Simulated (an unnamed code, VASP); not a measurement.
# One calculation of HfH3, two programs

INCAR

```
PREC = Accurate
ENCUT = 520
EDIFF = 1E-6
ISMEAR = 0
SIGMA = 0.1
LREAL = F
LASPH = T
NELM = 100
ALGO = Normal
ISIF = 2
LWAVE = F
LCHARG = F
GGA = PS
NBANDS = 14
```

KPOINTS

```
Automatic mesh
0
Gamma
  4 4 6
```

The input POSCAR:

```
HfH3
1.0
   -1.5173718024      1.5127131873      3.0645248884
    1.5000962181     -1.5230054969      3.0610113946
    1.5468286046      1.5524622992     -3.0697032564
Hf H
1 3
Direct
   -0.0024305493     -0.0042840789     -0.0091115044
    0.7327366297      0.2575173375      0.4856980368
    0.2215217176      0.7214417898      0.4819484928
    0.5036319239      0.5125146431     -0.0209624567
```

Input for the unnamed code:

```yaml
crystal:
  lattice:
    - [-1.5173718024, 1.5127131873, 3.0645248884]
    - [1.5000962181, -1.5230054969, 3.0610113946]
    - [1.5468286046, 1.5524622992, -3.0697032564]
  atoms:
    - { symbol: Hf, position: [-0.0024305493, -0.0042840789, -0.0091115044] }
    - { symbol: H, position: [0.7327366297, 0.2575173375, 0.4856980368] }
    - { symbol: H, position: [0.2215217176, 0.7214417898, 0.4819484928] }
    - { symbol: H, position: [0.5036319239, 0.5125146431, -0.0209624567] }
basis:
  ecutwfc: 420
kpoints:
  mp_grid: { grid: [4, 4, 6] }
hamiltonian:
  xc: pbesol
scf:
  occupations: { method: gaussian, width: 0.1 }
output:
  forces: true
  stress: true
  eigenvalues: true
```

Change from the starting cell: kmesh displaced: [4, 4, 6] Gamma-centred.

Alike in both runs: task single point; functional PBEsol; k mesh 4 × 4 × 6; occupations gaussian, width 0.1 eV; no spin polarisation.

|  | VASP | unnamed code |
| --- | --- | --- |
| version | VASP 6.6.1 | unnamed code |
| potentials or method | VASP PAW PBE potentials, release 64 (Hf_pv, H) | scalar-relativistic, plane waves, PAW |
| plane-wave cutoff (eV) | 520 | 420 |
| valence electrons in the cell | 13 | 29 |

The unnamed code gave:

| Item | Value |
| --- | --- |
| gap on the k mesh at the Fermi level (eV) | none |
| pressure (GPa) | -4.8 |
| largest component of the traceless stress (GPa) | 3.72 |
| rms of the force components (eV/Å) | 0.211 |

Task: Which values does VASP return?

Result: gap on the k mesh at the Fermi level (eV): none; pressure (GPa): -5.8; largest component of the traceless stress (GPa): 3.70; rms of the force components (eV/Å): 0.212.

Atom by atom the forces differ by 0.002 eV/Å (rms over components). A gap of «none» marks a metal or a gap that the smearing closes. The two sets of potentials don't hold the same shells in valence.

Caveats: the k mesh is coarse (spacing up to 0.58 Å⁻¹), so the values aren't converged; the PAW data sets were made with another functional, which shifts forces and pressure a little (VASP). The runs have no spin-orbit coupling, so splittings on Hf are missing.
